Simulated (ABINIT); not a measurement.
**HgF2 in ABINIT: the effect of functional**

HgF2:

```
Hg F
1.0
     0.00000    2.77000    2.77000
     2.77000    0.00000    2.77000
     2.77000    2.77000    0.00000
Hg F
1 2
Cartesian
  0.0000 0.0000 0.0000
  4.1550 4.1550 4.1550
  1.3850 1.3850 1.3850
```

Alike in all runs:

```yaml
Program: ABINIT 10.8.3 (patched build)
Task: band structure
k_mesh: 8 × 8 × 8
Occupations: fermi-dirac, width 0.05 eV
Spin: no spin polarisation
```

| functional | potentials or basis | cutoff | gap on the mesh (eV) | pressure (GPa) |
| --- | --- | --- | --- | --- |
| PBEsol | PseudoDojo NC SR PBEsol v0.4.1 standard | 1143 eV | ? | ? |
| LDA | JTH PAW LDA v2.0 | 626 eV | 0.66 | -4.9 |
| r2SCAN | JTH PAW PBE v2.0 | 762 eV | 1.46 | -0.1 |

Problem. What does the run with functional PBEsol give?

Solution. gap on the mesh 0.80 eV; pressure -0.4 GPa.

Caveats: spin-orbit coupling is left out, which moves the levels of the heavy elements; the PAW data sets were made with another functional, which shifts forces and pressure a little (some runs).

The runs don't all hold the same shells in valence.

Wall time of the runs with 3 atoms in the input: LDA band structure, 34 s; PBEsol band structure, 62 s; r2SCAN band structure, 2.2 min. They ran on 4 MPI ranks of Intel Xeon Platinum 8488C (Sapphire Rapids). The times give a sense of scale, and aren't a controlled comparison. The hosts were shared with other jobs.
